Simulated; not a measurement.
**MgHOF: gradients before and after relaxing the atoms**

Start: an entry of the Crystallography Open Database (COD), atoms as given.

Space group Pnma (No. 62); a = 10.1299, b = 3.0723, c = 4.6760 Å.

```csv
site,Wyckoff,site symmetry,x,y,z
Mg,4c,.m.,0.1322,0.7500,0.5109
H,4c,.m.,0.9247,0.7500,0.9160
O,4c,.m.,0.4517,0.7500,0.7816
F,4c,.m.,0.2047,0.2500,0.7473
```

One atom of each set is listed.

All values are calculated (DFT, PBE, plane waves and PAW, scalar-relativistic, 420 eV cutoff, Γ-centred 3×7×5 k-points, Fermi–Dirac smearing 0.02 eV), not measured.

The largest force at the start is 0.45 eV/Å. Relaxing the ions at fixed cell moves them by 0.075 Å at most (atom 5, H) and 0.045 Å rms.

```csv
site,moved (Å),first shell before,first shell after,V_zz before (10²¹ V/m²),η before
Mg,0.005,"3 F at 2.03–2.06 Å, 3 O at 2.06–2.07 Å","3 F at 2.03–2.06 Å, 3 O at 2.05–2.06 Å",-0.74,0.27
H,0.075,1 O at 0.96 Å,1 O at 0.97 Å,4.37,0.00
O,0.016,"1 H at 0.96 Å, 3 Mg at 2.06–2.07 Å","1 H at 0.97 Å, 3 Mg at 2.05–2.06 Å",12.08,0.07
F,0.048,3 Mg at 2.03–2.06 Å; also 1 H at 2.05 Å,3 Mg at 2.03–2.06 Å; also 1 H at 2.06 Å,-3.30,0.23
```

Q: How do the gradients change?

A: 

```tsv
site	V_zz after	η after	change of V_zz
Mg	-0.48	0.71	+0.26
H	4.19	0.00	-0.18
O	12.18	0.07	+0.10
F	-3.39	0.37	-0.09
```

The largest change of V_zz is on Mg, from -0.74 to -0.48. The whole tensor moves most on O, by 1.85 along its most changed direction. In per cent, |V_zz| changes by -36 on Mg, -4 on H, +1 on O, +3 on F (all sites that start above 0.5). On Mg V_xx and V_yy change places (or their axes turn by over 50°), so the two values of η hide a larger change.

Of two timed runs behind this (inputs of 16 atoms), the shorter took 15 s of wall time and the longer 51 s, on one thread of Arm Neoverse V2. Launch command: `dft run input.yaml --threads 1 --pin off --max-ram 2560MiB --backend cpu --events-out ev --progress --plain --runs-dir out`. The hosts were shared, and the program was a development build.
